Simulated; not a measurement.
Polymorphs of V3S

Theory: DFT PBE, scalar-relativistic, plane waves, PAW. Settings: cutoff 420 eV, Γ-centred meshes no coarser than 0.19 Å⁻¹ for metals and 0.3 Å⁻¹ for insulators (2π included), Gaussian smearing.

Temperature and zero-point effects are left out. Only the structures computed here compete, so a lower one can exist. The k mesh leaves about 4 meV/atom of noise in metals. No run is spin-polarised.

| # | started from | space group | atoms | V (Å³/atom) | ΔE (meV/atom) | gap on mesh (eV) |
| --- | --- | --- | --- | --- | --- | --- |
| 1 | database cell | P4_2/nbc (No. 133) | 32 | 12.6 | 0 | 0.00 |
| 2 | ReO3 type | Pm-3m (No. 221) | 4 | 20.1 | 1468 | 0.00 |

The lowest structure: Space group P4_2/nbc (No. 133), tetragonal, a = 9.322 Å, c = 4.643 Å. V on Wyckoff site j (8 atoms of the primitive cell) is coordinated by 2 S at 2.36 Å, 1 V at 2.37 Å and 11 V at 2.74–2.92 Å; V on Wyckoff site j (8 atoms of the primitive cell) is coordinated by 2 S at 2.36 Å, 7 V at 2.62–2.76 Å, 4 V at 2.92–3.05 Å and 2 S at 3.01 Å; around V on Wyckoff site h (8 atoms of the primitive cell) lie 4 S at 2.38–2.39 Å, 5 V at 2.62–2.84 Å and 6 V at 3.02–3.05 Å; around S lie 8 V at 2.36–2.39 Å. Its energy against the elements is -0.56 eV/atom. Formation energies are uncorrected and refer to the lowest elemental structures computed at the same level.

Space group P4_2/nbc:1 (No. 133). a = 9.322 Å, b = 9.322 Å, c = 4.643 Å, α = 90.00°, β = 90.00°, γ = 90.00°
| atom | site | symmetry | x | y | z |
| --- | --- | --- | --- | --- | --- |
| V | 8j | ..2 | 0.0899 | 0.5899 | 0.5000 |
| V | 8j | ..2 | 0.7975 | 0.2975 | 0.0000 |
| V | 8h | .2. | 0.0000 | 0.8531 | 0.7500 |
| S | 8i | .2. | 0.0000 | 0.2094 | 0.2500 |

The second: Space group Pm-3m (No. 221), cubic, a = 4.315 Å. V is coordinated by 2 S at 2.16 Å; S is coordinated by 6 V at 2.16 Å.

Run times: 6 of the runs behind this needed 4.7 s to 2.4 min of wall time each (median 33 s), on 1 to 10 threads of various Arm Neoverse and Intel Xeon processors (where recorded). Launch command of the longest: `dft run input.yaml --threads 4 --pin off --max-ram 10240MiB --backend cpu --events-out ev --progress --plain --runs-dir out`. Some hosts were shared, and the program was a development build.
